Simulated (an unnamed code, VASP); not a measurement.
One calculation of AlGaN2, two programs

```
Al Ga N
1.0
     3.03977    0.00000    0.00000
     0.00000    3.03977    0.00000
     0.00000    0.00000    4.26665
Al Ga N
1 1 2
Direct
  0.50000 0.50000 0.50000
  0.00000 0.00000 0.00000
  0.50000 0.00000 0.73802
  0.00000 0.50000 0.26198
```

Alike in both runs: functional PBE; k mesh 8 × 8 × 6; occupations gaussian, width 0.02 eV; no spin polarisation.

The unnamed code relaxed the structure, and its values are those at the end. VASP's run is a single point on that final structure, the one shown.

```csv
,VASP,unnamed code
version,VASP 6.6.1,unnamed code
potentials or method,"VASP PAW PBE potentials, release 64 (Al, Ga_d, N)","scalar-relativistic, plane waves, PAW"
plane-wave cutoff (eV),520,420
valence electrons in the cell,26,26
```

|  | VASP | unnamed code | unnamed code less VASP |
| --- | --- | --- | --- |
| gap on the k mesh at the Fermi level (eV) | 3.37 | 3.38 | +0.006 |
| least direct gap on the mesh (eV) | 3.61 | 3.59 | -0.015 |

With one functional, cell and mesh, what is left measures potentials, basis and numerics.

 As with any semilocal functional, this PBE gap is likely too small. A k mesh can miss the band edges.

How long it took:

- unnamed code: 16 s of wall time on 1 thread of an Arm Neoverse V2, started by `dft run input.yaml --threads 1 --pin off --max-ram 2560MiB --backend cpu --events-out ev --progress --plain --runs-dir out`.

Each time is that of a single run on a host shared with other jobs, which can slow it. The unnamed code's time covers its whole relaxation, of 4 steps. The unnamed code was a development build.
